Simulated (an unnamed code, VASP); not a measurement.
# Sb: VASP beside the unnamed code

INCAR

```
SYSTEM = Sb
PREC     = Accurate       ! precision mode
ENCUT    = 600            ! plane-wave cutoff, eV
EDIFF    = 1E-7           ! SCF threshold, eV
ISMEAR   = -1             ! smearing method
SIGMA    = 0.05           ! smearing width, eV
LREAL    = .FALSE.        ! projectors in reciprocal space
LASPH    = .TRUE.         ! aspherical terms in the spheres
NELM     = 80             ! most SCF steps
ALGO     = Normal         ! electronic algorithm
ISIF     = 3              ! what is computed and relaxed
LWAVE    = .FALSE.        ! write WAVECAR
LCHARG   = .FALSE.        ! write CHGCAR
GGA      = PE             ! functional
IBRION   = 2              ! ionic algorithm
NSW      = 60             ! ionic steps
EDIFFG   = -0.01          ! ionic threshold
```

The input KPOINTS:

```
regular mesh
0
G
  8 8 8
  0 0 0
```

The input POSCAR:

```
Sb
1.0
    2.1542000000      1.2437279499      3.7580000000
   -2.1542000000      1.2437279499      3.7580000000
    0.0000000000     -2.4874558998      3.7580000000
Sb
2
Direct
    0.7665100000      0.7665100000      0.7665100000
    0.2334900000      0.2334900000      0.2334900000
```

Contents of input.yaml:

```yaml
crystal:
  lattice:
    - [2.1542, 1.2437279499, 3.758]
    - [-2.1542, 1.2437279499, 3.758]
    - [0.0, -2.4874558998, 3.758]
  atoms:
    - { symbol: Sb, position: [0.76651, 0.76651, 0.76651] }
    - { symbol: Sb, position: [0.23349, 0.23349, 0.23349] }
hamiltonian:
  xc: pbe
  pseudopotentials: { kind: paw }
kpoints:
  mp_grid: { grid: [8, 8, 8] }
scf:
  occupations: { method: fermi_dirac, width: 0.05 }
output:
  forces: true
  stress: true
  eigenvalues: true
  write_density: true
  write_potential: true
  elf: true
  volumetric_format: npy
relax:
  f_tol: 0.01
  max_steps: 40
  cell: { stress_tol: 0.05 }
```

Alike in both runs: task relaxation of cell and atoms; functional PBE; k mesh 8 × 8 × 8; occupations fermi-dirac, width 0.05 eV; no spin polarisation.

|  | VASP | unnamed code |
| --- | --- | --- |
| version | VASP 6.6.1 | unnamed code |
| potentials or method | VASP PAW PBE potentials, release 64 (Sb) | unnamed-code PAW |
| plane-wave cutoff (eV) | 600 | 420 |
| valence electrons in the cell | 10 | 30 |

```csv
,VASP,unnamed code,unnamed code less VASP
"gap on the k mesh at the Fermi level, each at its own relaxed structure (eV)",none,none,-
relaxed volume (Å³/atom),31.83,31.93,+0.095
relaxed cell length with the largest relative difference (Å),4.589,4.602,+0.0128
energy change over the relaxation (meV/atom),-13,-13,0.0
```

A gap of «none» marks a metal or a gap that the smearing closes. The two sets of potentials don't hold the same shells in valence.

Caveats: the plane-wave basis is chosen anew once the cell has moved, so the energies of steps on either side of that aren't comparable (unnamed code). Spin-orbit coupling is left out, which matters for the levels of Sb. Zero-point motion and thermal expansion aren't in these numbers. PBE usually gives volumes a little too large and moduli too small.

Cost of the runs:

|  | VASP | unnamed code |
| --- | --- | --- |
| wall time | not given | 15 s |
| run on | 1 core | 2 threads |
| processor | Intel Xeon Platinum 8559C (Emerald Rapids) | Arm Neoverse V1 |
| launch command | `mpirun -np 1 vasp_std > vasp.out` | `dft run input.yaml --threads 2 --pin off --max-ram 5632MiB --backend cpu --events-out ev --progress --plain --runs-dir out` |

Each run was timed once on a host shared with other jobs, which can slow it. The unnamed code's time covers its whole relaxation, of 6 steps. The unnamed code was a development build.
